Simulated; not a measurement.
Crystal: TiTeSe.

```
Te Se Ti
1.0
     3.68513    0.00000    0.00000
    -1.84256    3.19141    0.00000
     0.00000    0.00000    6.63475
Te Se Ti
1 1 1
Direct
  0.66667 0.33333 0.25167
  0.33333 0.66667 0.76962
  0.00000 0.00000 0.97872
```

The cell comes from a database or a generator and needn't be the stable form of this composition.

Base run:

| Property | Result |
| --- | --- |
| Program | unnamed code |
| Functional | PBEsol |
| Potentials or basis | built-in PAW |
| Cutoff | 420 eV (not typed: the program's choice for these potentials) |
| k mesh | 8 × 8 × 4 |
| Occupations | fermi-dirac, width 0.05 eV |
| Spin | no spin polarisation |
| Hubbard terms | Ti d U = 1 eV |

Its results: band gap on the k mesh none (metal or under the smearing width); pressure -2.0 GPa; largest force 0.037 eV/Å.

Task: The run is repeated on the same cell with these changes: hubbard terms from Ti d U = 1 eV to Ti d U = 2 eV. What comes out?

Result: Band gap on the k mesh none (metal or under the smearing width); pressure -1.3 GPa; largest force 0.064 eV/Å.

Caveats: spin-orbit coupling is left out, which moves the levels of the heavy elements; this functional lacks dispersion, which binds the layers, so the pressure and a relaxed spacing across them are unreliable; U without spin polarisation on a metal has little footing; the PAW data sets come from PBE, with cores solved anew for the run's functional, which leaves a small shift of forces and pressure.

Of two timed runs behind this (PBEsol+U band structure; inputs of 3 atoms), the shorter took 15 s of wall time and the longer 16 s, on 2 threads of Arm Neoverse V1. Launch command: `dft run input.yaml --threads 2 --pin off --max-ram 5632MiB --backend cpu --events-out ev --progress --plain --runs-dir out`. The hosts were shared, and the program was a development build.
